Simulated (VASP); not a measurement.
Crystal: KCaF3.

```xyz
5
Lattice="4.4817 0.0000 0.0000 0.0000 4.4817 0.0000 0.0000 0.0000 4.4817" Properties=species:S:1:pos:R:3 pbc="T T T"
Ca    0.0000    0.0000    0.0000
K     2.2409    2.2409    2.2409
F     2.2409    0.0000    0.0000
F     0.0000    0.0000    2.2409
F     0.0000    2.2409    0.0000
```

The cell comes from a database or a generator and needn't be the stable form of this composition.

| Quantity | Value |
| --- | --- |
| Program | VASP 6.6.1 |
| Task | single point |
| Functional | PBE |
| Potentials or basis | VASP PAW PBE potentials, release 64 (Ca_sv, K_sv, F) |
| Cutoff | 520 eV |
| k mesh | 6 × 6 × 6 |
| Occupations | fermi-dirac, width 0.05 eV |
| Spin | no spin polarisation |

On this cell: pressure 0.0 GPa; largest force zero by symmetry; band gap on the k mesh 6.13 eV, indirect (least direct gap 6.30 eV).

The same run follows on a disturbed copy (atoms moved at random, drawn with an rms of 0.05 Å):

```xyz
5
Lattice="4.4817 0.0000 0.0000 0.0000 4.4817 0.0000 0.0000 0.0000 4.4817" Properties=species:S:1:pos:R:3 pbc="T T T"
Ca    0.0120   -0.0212    0.0024
K     2.2377    2.2417    2.3003
F     2.2513    0.0195   -0.0484
F     0.0468    0.0005    2.2483
F     0.0003    2.2087    0.0023
```

Q: What does the disturbed cell give?

A: The energy moves by +0.7 meV/atom; pressure 0.0 GPa; largest force 0.158 eV/Å; band gap on the k mesh 6.13 eV, indirect (least direct gap 6.29 eV).

Forces in eV/Å, atoms in the order of the input:
```
Ca  -0.012 -0.018  0.059
K   -0.007 -0.039  0.008
F    0.029 -0.053  0.010
F   -0.012 -0.047 -0.071
F    0.002  0.158 -0.006
```

A k mesh can miss the band edges.

Of two timed runs behind this (PBE single point; inputs of 5 atoms), the shorter took 30 s of wall time and the longer 2.4 min, on one MPI rank of Intel Xeon Platinum 8559C (Emerald Rapids). Launch command: `mpirun -np 1 vasp_std > vasp.out`. The hosts were shared with other jobs, which can slow a run.
